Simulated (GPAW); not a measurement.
# In4Te3 in GPAW: further runs

Aim: see how the results for In4Te3 move with the level of theory and the settings. Levels: vdW-DF-cx, BEEF-vdW. Tasks: single point.

Program: GPAW 26.7.0. These are calculated values, not measurements. Logs are shortened: lines on timing, memory, paths and dates and some standing lists are left out, and cuts for length are marked. The log counts tension as positive stress, the text compression.

## Step 1: The cell of the first run

The cell holds a slab with vacuum, 7 atoms: a = 3.610 Å, b = 3.610 Å, c = 25.830 Å, α = 90.00°, β = 90.00°, γ = 90.00°.

## Step 2: Single point, vdW-DF-cx (the (1 0 0) slab of InTe, cut from the database cell, not relaxed)

The input, run.py:

```python
import numpy as np
from ase.dft.bandgap import bandgap
from ase.io import read, write
from gpaw import GPAW, PW

atoms = read('In4Te3.xyz')
atoms.pbc = (True, True, False)

calc = GPAW(mode=PW(450),
            xc={'name': 'vdW-DF-cx', 'backend': 'libvdwxc'},
            kpts={'size': (7, 7, 1), 'gamma': True},
            occupations={'name': 'fermi-dirac', 'width': 0.05},
            nbands=55,
            convergence={'density': 1e-05, 'energy': 1e-05},
            maxiter=150,
            poissonsolver={'dipolelayer': 'xy'},
            txt='gpaw.txt')
atoms.calc = calc
energy = atoms.get_potential_energy()
forces = atoms.get_forces()
calc.write('gs.gpw')
write('result.traj', atoms)
print(f'Energy: {energy:.6f} eV')
print('Forces (eV/A):')
print(forces.round(4))
print('Fermi level:', round(calc.get_fermi_level(), 4), 'eV')
print(f'Gap: {bandgap(calc)[0]:.4f} eV, direct: {bandgap(calc, direct=True)[0]:.4f} eV')

v = calc.get_electrostatic_potential().mean(axis=(0, 1))
z = np.arange(len(v)) * atoms.cell[2, 2] / len(v)
ef = calc.get_fermi_level()
np.savetxt('planar.dat', np.c_[z, v], fmt='%.4f')
below, above = np.interp([1.5, atoms.cell[2, 2] - 1.5], z, v) - ef
print(f'Work functions: bottom {below:.4f} eV, top {above:.4f} eV')
print('Dipole moment:', *calc.get_dipole_moment().round(5), 'e A')
```

The input, In4Te3.xyz:

```xyz
7
Lattice="3.6100000000 0.0000000000 0.0000000000 0.0000000000 3.6100000000 0.0000000000 0.0000000000 0.0000000000 25.8300000000" Properties=species:S:1:pos:R:3 pbc="T T T"
In     0.0000000000      0.0000000000      7.5000000000
Te     1.8050000000      1.8050000000      9.3050000000
In     0.0000000000      0.0000000000     11.1100000000
Te     1.8050000000      1.8050000000     12.9150000000
In     0.0000000000      0.0000000000     14.7200000000
Te     1.8050000000      1.8050000000     16.5250000000
In     0.0000000000      0.0000000000     18.3300000000
```

Potentials or basis: GPAW PAW data sets (gpaw-data 1.2.1), pw.

Run with:

```bash
OMP_NUM_THREADS=1 python run.py
```

gpaw.txt:

```text
__  _  _
 | _ |_)|_||  |
 |__||  | ||/\| - 26.7.0

Input parameters:
  mode=PW(ecut=450.00000000000006),
  convergence={'density': 1e-05, 'energy': 1e-05},
  kpts=MonkhorstPack(size=(7, 7, 1), gamma=True),
  maxiter=150,
  nbands=55,
  occupations=Occupations(name='fermi-dirac', width=0.05),
  poissonsolver=PoissonSolver(dipolelayer='xy'),
  xc=XC(name='vdW-DF-cx', backend='libvdwxc')

Diagonalizing LCAO Hamiltonian
Converting LCAO to pw mode
   .--------.
  /|        |
 * |        |
 | |        |
 | |        |
 | |        |
 | |        |
 | |        |
 | |        |
 | |        |
 | |        |
 In|        |
 | |        |
 | |   Te   |
 | |        |
 | |        |
 In|        |
 | |   Te   |
 | |        |
 | |        |
 In|        |
 | |   Te   |
 | |        |
 | |        |
 | |        |
 In|        |
 | |        |
 | |        |
 | |        |
 | |        |
 | |        |
 | |        |
 | .--------.
 |/        /
 *--------*

Atoms  # Å, Bohr magnetons
|   | symbol |        x |        y |         z |    initial magnetic moments |
|---|--------|----------|----------|-----------|-----------------------------|
| 0 |     In | 0.000000 | 0.000000 |  7.500000 | ( 0.0000,  0.0000,  0.0000) |
| 1 |     Te | 1.805000 | 1.805000 |  9.305000 | ( 0.0000,  0.0000,  0.0000) |
| 2 |     In | 0.000000 | 0.000000 | 11.110000 | ( 0.0000,  0.0000,  0.0000) |
| 3 |     Te | 1.805000 | 1.805000 | 12.915000 | ( 0.0000,  0.0000,  0.0000) |
| 4 |     In | 0.000000 | 0.000000 | 14.720000 | ( 0.0000,  0.0000,  0.0000) |
| 5 |     Te | 1.805000 | 1.805000 | 16.525000 | ( 0.0000,  0.0000,  0.0000) |
| 6 |     In | 0.000000 | 0.000000 | 18.330000 | ( 0.0000,  0.0000,  0.0000) |

Unit cell  # Å
| periodic |        x |        y |         z |   lengths |    angles |
|----------|----------|----------|-----------|-----------|-----------|
|      yes | 3.610000 | 0.000000 |  0.000000 |  3.610000 | 90.000000 |
|      yes | 0.000000 | 3.610000 |  0.000000 |  3.610000 | 90.000000 |
|       no | 0.000000 | 0.000000 | 25.830000 | 25.830000 | 90.000000 |

Number of symmetries: 16
Symmetry operations  # r_c * U_cc + t_c -> r_c
|    | kind |            matrix            |
|----|------|------------------------------|
|  0 |  E   |  1, 0, 0,  0, 1, 0,  0, 0, 1 |
|  1 |  σ   |  1, 0, 0,  0, 1, 0,  0, 0,-1 |
|  2 |  σ   |  1, 0, 0,  0,-1, 0,  0, 0, 1 |
|  3 |  C2  |  1, 0, 0,  0,-1, 0,  0, 0,-1 |
|  4 |  σ   |  0, 1, 0,  1, 0, 0,  0, 0, 1 |
|  5 |  C2  |  0, 1, 0,  1, 0, 0,  0, 0,-1 |
|  6 |  C4  |  0, 1, 0, -1, 0, 0,  0, 0, 1 |
|  7 |  S4  |  0, 1, 0, -1, 0, 0,  0, 0,-1 |
|  8 |  C4  |  0,-1, 0,  1, 0, 0,  0, 0, 1 |
|  9 |  S4  |  0,-1, 0,  1, 0, 0,  0, 0,-1 |
| 10 |  σ   |  0,-1, 0, -1, 0, 0,  0, 0, 1 |
| 11 |  C2  |  0,-1, 0, -1, 0, 0,  0, 0,-1 |
| 12 |  σ   | -1, 0, 0,  0, 1, 0,  0, 0, 1 |
| 13 |  C2  | -1, 0, 0,  0, 1, 0,  0, 0,-1 |
| 14 |  C2  | -1, 0, 0,  0,-1, 0,  0, 0, 1 |
| 15 |  i   | -1, 0, 0,  0,-1, 0,  0, 0,-1 |

BZ-sampling:
  Number of BZ points: 49
  Number of IBZ points: 10

  Monkhorst-Pack size: [7, 7, 1]
  Monkhorst-Pack shift: [0, 0, 0]

K-points  # in reciprocal-cell coordinates
|   |                                coordinates |     weight |
|---|--------------------------------------------|------------|
| 0 | (  0.00000000,   0.00000000,   0.00000000) | 0.02040816 |
| 1 | (  0.14285714,   0.00000000,   0.00000000) | 0.08163265 |
| 2 | (  0.14285714,   0.14285714,   0.00000000) | 0.08163265 |
| 3 | (  0.28571429,   0.00000000,   0.00000000) | 0.08163265 |
| 4 | (  0.28571429,   0.14285714,   0.00000000) | 0.16326531 |
| 5 | (  0.28571429,   0.28571429,   0.00000000) | 0.08163265 |
| 6 | (  0.42857143,   0.00000000,   0.00000000) | 0.08163265 |
| 7 | (  0.42857143,   0.14285714,   0.00000000) | 0.16326531 |
| 8 | (  0.42857143,   0.28571429,   0.00000000) | 0.16326531 |
| 9 | (  0.42857143,   0.42857143,   0.00000000) | 0.08163265 |

Plane wave coefficients: 7324
Cutoff: 450.00000000000006 eV

Spin-components: 1 (collinear spins)
Bands:           55
Projectors:      39
Spin-degeneracy: 2
Datatype:        complex128

Parallelization:
  kpt:    1
  domain: 1
  band:   1

Density:
  Valence electrons: 70.0
  Components: 1
  Grid points: [ 18  18 128]
  Charge: 0.0  # |e|

Potential:
  Grid points: [ 18  18 128]

species:
  In:
    name:    Indium
    Z:       49.0
    valence: 13
    core:    36
    charge:  0.0  # [|e|]
    compensation charges:
      type: gauss
      rc: 0.36  # [Å]
      lmax: 2
    cutoffs:
      filter: 2.09  # [Å]
      core: 2.48  # [Å]
    projectors
    | kind |    occ | energy [eV] | rcut [Å] |
    |------|--------|-------------|----------|
    |   5s |  2.000 |      -8.203 |    1.185 |
    |   5p |  1.000 |      -2.521 |    1.244 |
    |   4d | 10.000 |     -18.629 |    1.148 |
    |    s |        |      19.008 |    1.185 |
    |    p |        |      24.691 |    1.244 |
    |    d |        |       8.583 |    1.148 |

    Using partial waves for In as LCAO basis

  Te:
    name:    Tellurium
    Z:       52.0
    valence: 6
    core:    46
    charge:  0.0  # [|e|]
    compensation charges:
      type: gauss
      rc: 0.36  # [Å]
      lmax: 2
    cutoffs:
      filter: 2.09  # [Å]
      core: 3.17  # [Å]
    projectors
    | kind |    occ | energy [eV] | rcut [Å] |
    |------|--------|-------------|----------|
    |   5s |  2.000 |     -15.089 |    1.180 |
    |   5p |  4.000 |      -5.955 |    1.196 |
    |    s |        |      12.123 |    1.180 |
    |    p |        |      21.256 |    1.196 |
    |    d |        |       0.000 |    1.238 |

    Using partial waves for Te as LCAO basis

Reference energy: -1194273.728942  # eV

eigensolver:
  PPCG
  Converge bands: occupied
  niter=2

density mixing:
  MSR1-Mixer
  Pratt-step length: 0.05
  Maximum mixing coefficient: 0.75
  Old densities: 10
  SVD Regularization: 0.005
  Good broyden scale: 1.0
  Trust region scale: 1.0
  Backstep threshold: 4.0
  History deletion threshold: 6.0
  Fourier metric: weight=20.0, sigma=0.015

occupation numbers:
  Fermi-Dirac:
    width: 0.0500  # eV

<gpaw.new.pw.poisson.DipoleLayerPWPoissonSolver object>
xc functional:
  name: vdW-DF-cx with libvdwxc
  Mode: serial
  Semilocal: GGA_X_LV_RPW86+LDA_C_PW with 2 nearest neighbor stencil
  Local blocksize: 36 x 36 x 256
  PAW datasets: PBE

convergence criteria:
- Maximum integral of absolute [dens]ity change: 1e-05 electrons / valence electron
- Maximum [total energy] change in last 3 cyles: 1e-05 eV / valence electron
- Maximum integral of absolute [eigenst]ate change: 4e-08 eV^2 / valence electron
maximum number of iterations: 150

SCF iterations
|iter     | |      energy | eigst |  dens |
|---------|-|-------------|-------|-------|
|iter:   1| |  338.842292 | -0.11 |       |
|iter:   2| |  338.847444 | -1.87 | -1.51 |
|iter:   3| |  338.288093 | -2.13 | -1.56 |
|iter:   4| |  338.980586 | -2.40 | -1.47 |
|iter:   5| |  339.005239 | -2.93 | -1.91 |
|iter:   6| |  339.018660 | -3.38 | -2.18 |
|iter:   7| |  339.021308 | -4.39 | -2.52 |
|iter:   8| |  339.021071 | -5.17 | -3.19 |
|iter:   9| |  339.020904c| -5.96 | -3.70 |
|iter:  10| |  339.020905c| -6.62 | -4.10 |
|iter:  11| |  339.020951c| -7.30 | -4.55 |
|iter:  12| |  339.020938c| -7.68c| -5.18c|

Converged in 12 steps
Energy contributions relative to reference atoms: (reference = -1194273.728942)

Energy contributions:
  Kinetic:         111.678749
  Coulomb:         -98.062799
  Zero:              0.483595
  External:          0.000000
  Xc:              324.937289
  Entropy:          -0.031792
  Spinorbit:         0.000000
  ----------------------------
  Free energy:     339.005042
  Extrapolated:    339.020938

dipole moment: (-48.654439, -48.654439, -0.001106)  # |e|*Ang

Fermi level: 2.267
Eigenvalues  # (at kpt = [0.000, 0.000, 0.000])
| band index |      eig [eV] | occ [0-2] |
|------------|---------------|-----------|
|          0 |       -12.554 |     2.000 |
|        ... |               |           |
|         27 |         0.614 |     2.000 |
|         28 |         0.614 |     2.000 |
|         29 |         0.941 |     2.000 |
|         30 |         1.178 |     2.000 |
|         31 |         1.178 |     2.000 |
|         32 |         1.838 |     2.000 |
[... 8 lines left out ...]
|         41 |         6.175 |     0.000 |
|         42 |         6.468 |     0.000 |
|        ... |               |           |
|         54 |         9.835 |     0.000 |

No gap
No difference between direct/indirect transitions
vacuum-level: 6.535  # V
Workfunctions: 4.269, 4.269 eV (top, bottom)

Forces  # eV/Ang
|        x |        y |        z |
|----------|----------|----------|
| -0.00000 | -0.00000 | -0.65071 |  # In   0
|  0.00000 |  0.00000 | -0.32385 |  # Te   1
|  0.00000 |  0.00000 |  0.06297 |  # In   2
| -0.00000 | -0.00000 |  0.00000 |  # Te   3
|  0.00000 | -0.00000 | -0.06297 |  # In   4
| -0.00000 | -0.00000 |  0.32385 |  # Te   5
| -0.00000 | -0.00000 |  0.65071 |  # In   6

# Writing to gs.gpw (mode='')
```

Run time: 78 s. Hardware: 1 thread of Arm Neoverse V2, shared host; peak memory 0.36 GiB.

What came out:

* Free energy: 339.0050 eV
* Largest force: 0.651 eV/Å
* Band gap on the k mesh: none (metal or under the smearing width)
* Dipole across the slab: 0.00 e·Å
* Work function of the upper face: 4.27 eV
* Work function of the lower face: 4.27 eV

Forces in eV/Å, atoms in the order of the input:
```
In   0.000  0.000 -0.651
Te   0.000  0.000 -0.324
In   0.000  0.000  0.063
Te   0.000  0.000  0.000
In   0.000  0.000 -0.063
Te   0.000  0.000  0.324
In   0.000  0.000  0.651
```

Caveat: the PAW data sets were made with another functional, which shifts forces and pressure a little.

## Step 3: Single point, BEEF-vdW (the (1 0 0) slab of InTe, cut from the database cell, not relaxed)

Changes to run.py since step 2:

```diff
@@ -9,3 +9,3 @@
 calc = GPAW(mode=PW(450),
-            xc={'name': 'vdW-DF-cx', 'backend': 'libvdwxc'},
+            xc={'name': 'BEEF-vdW', 'backend': 'libvdwxc'},
             kpts={'size': (7, 7, 1), 'gamma': True},
```

In4Te3.xyz is that of step 2.

Potentials or basis: GPAW PAW data sets (gpaw-data 1.2.1), pw.

Run with:

```bash
OMP_NUM_THREADS=1 python run.py
```

Run time: 87 s. Hardware: 1 thread of Arm Neoverse V2, shared host; peak memory 0.36 GiB.

The run converged. Its results:

```yaml
Free_energy: -1144.3713 eV
Largest_force: 0.941 eV/Å
Band_gap_on_the_k_mesh: none (metal or under the smearing width)
Dipole_across_the_slab: 0.00 e·Å
Work_function_of_the_upper_face: 4.33 eV
Work_function_of_the_lower_face: 4.33 eV
```

Forces on the atoms (eV/Å):
```
In   0.000  0.000 -0.941
Te   0.000  0.000 -0.349
In   0.000  0.000  0.071
Te   0.000  0.000  0.000
In   0.000  0.000 -0.071
Te   0.000  0.000  0.349
In   0.000  0.000  0.941
```

Levels at points of the mesh, in eV from the Fermi level:
| k point | band 32 | band 33 | band 34 | band 35 | band 36 | band 37 | band 38 | band 39 |
| --- | --- | --- | --- | --- | --- | --- | --- | --- |
| (0.00, 0.00, 0.00) | -1.10 | -0.42 | -0.42 | -0.42 | 0.43 | 1.41 | 2.94 | 3.20 |

Caveat: the PAW data sets were made with another functional, which shifts forces and pressure a little. Spin-orbit coupling is left out, which matters for the levels of Te.
